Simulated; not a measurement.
## Does ZnGa2Se4 in I-4 form from Ga2Se3 and ZnSe?

Plane-wave DFT with scalar-relativistic PAW potentials, cutoff 420 eV, Γ-centred meshes chosen by cell and gap, Gaussian smearing with energies taken to zero width. Every cell was relaxed (cell and atoms) in a run of its own, within the symmetry of its start. Functional: PBE.

The ternary relaxed to I-4, 7 atoms in the computed cell, a = 5.629 Å, c = 11.068 Å; sites (symmetry × multiplicity) Zn -4.. × 2, Ga -4.. × 2 + -4.. × 2, Se 1 × 8.

Total energies hold large constants for each element; a whole number of eV per atom of each element is taken off below, which cancels in a balanced reaction.

```tsv
compound	lowest structure computed	structures tried	V (Å³/atom)	gap on mesh (eV)	E (eV per formula unit, common shift removed)
ZnGa2Se4	I-4	1	25.05	1.39	-4.9215
Ga2Se3	Cc	3	26.15	1.04	-3.2183
ZnSe	F-43m	2	23.54	1.15	-1.5364
```

Task: Balance the reaction and work out its energy at 0 K.

Result: The balance is Ga2Se3 + ZnSe → ZnGa2Se4. ΔE = -0.167 eV per formula unit, -24 meV/atom, and the volume changes by -1.4 %. The ternary lies below these binaries, so it can form from them; whether it is stable also hangs on other ternaries and on other oxidation states, which this balance leaves out. Against the elements it is bound by 0.65 eV/atom, 27 times the size of this reaction energy: most of the binding is already in the binaries, and stability is decided by the small rest. A lower form of a binary that wasn't tried would raise the value, and a lower form of the ternary would lower it.

Timing: 6 timed runs behind this (inputs of 2 to 10 atoms) took 9.8 s to 3.4 min of wall time each (median 20 s), on 1 to 4 threads of various AMD EPYC, Arm Neoverse and Intel Xeon processors (where recorded). Launch command of the longest: `dft run input.yaml --threads 2 --pin off --max-ram 5120MiB --backend cpu --events-out ev --progress --plain --runs-dir out`. Some hosts were shared, and the program was a development build.
